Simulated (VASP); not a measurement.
## TlCu2S2 (Thalcusite) in VASP: the effect of functional

The system is TlCu2S2 (Thalcusite).

```
CELL_PARAMETERS angstrom
-1.88855 1.88855 6.68955
1.88855 -1.88855 6.68955
1.88855 1.88855 -6.68955
ATOMIC_POSITIONS crystal
Tl 0.00000 0.00000 0.00000
Cu 0.25000 0.75000 0.50000
Cu 0.75000 0.25000 0.50000
S 0.64000 0.64000 0.00000
S 0.36000 0.36000 0.00000
```

Alike in all runs:

- Program: VASP 6.6.1
- Task: band structure
- Cutoff: 520 eV
- k mesh: 7 × 7 × 7
- Occupations: fermi-dirac, width 0.05 eV
- Spin: no spin polarisation

Question: One run gave: pressure -7.3 GPa; largest force 1.12 eV/Å. Which functional did it use?
A. PW91
B. revPBE
C. PBE
D. LDA
E. PBEsol

Answer: D.

```csv
functional,potentials or basis,pressure (GPa),largest force (eV/Å)
LDA,"VASP PAW LDA potentials, release 64 (Tl_d, Cu, S)",-7.3,1.12
PBE,"VASP PAW PBE potentials, release 64 (Tl_d, Cu, S)",-0.4,0.73
PBEsol,"VASP PAW PBE potentials, release 64 (Tl_d, Cu, S)",-4.8,0.93
RPBE,"VASP PAW PBE potentials, release 64 (Tl_d, Cu, S)",2.4,0.62
revPBE,"VASP PAW PBE potentials, release 64 (Tl_d, Cu, S)",1.7,0.65
BLYP,"VASP PAW PBE potentials, release 64 (Tl_d, Cu, S)",4.9,0.49
AM05,"VASP PAW PBE potentials, release 64 (Tl_d, Cu, S)",-4.1,1.00
PW91,"VASP PAW PBE potentials, release 64 (Tl_d, Cu, S)",0.0,0.70
r2SCAN,"VASP PAW PBE potentials, release 64 (Tl_d, Cu, S)",-2.2,0.97
```

Caveats: the run has no spin polarisation; the PAW data sets were made with another functional, which shifts forces and pressure a little (some runs); forces of over 1 eV/Å show positions far from the minimum, so gaps and moduli don't describe the material at rest (some runs).

Timing: 9 timed runs behind this (inputs of 5 atoms) took 12 to 45 min of wall time each (median 13 min), on one MPI rank of Intel Xeon 6975P-C (Granite Rapids). For example: LDA band structure, 12 min; PBE band structure, 13 min; PW91 band structure, 13 min; BLYP band structure, 14 min; revPBE band structure, 14 min; r2SCAN band structure, 45 min. Launch command: `mpirun -np 1 vasp_std > vasp.out`. This isn't a like-for-like benchmark. The hosts were shared with other jobs.
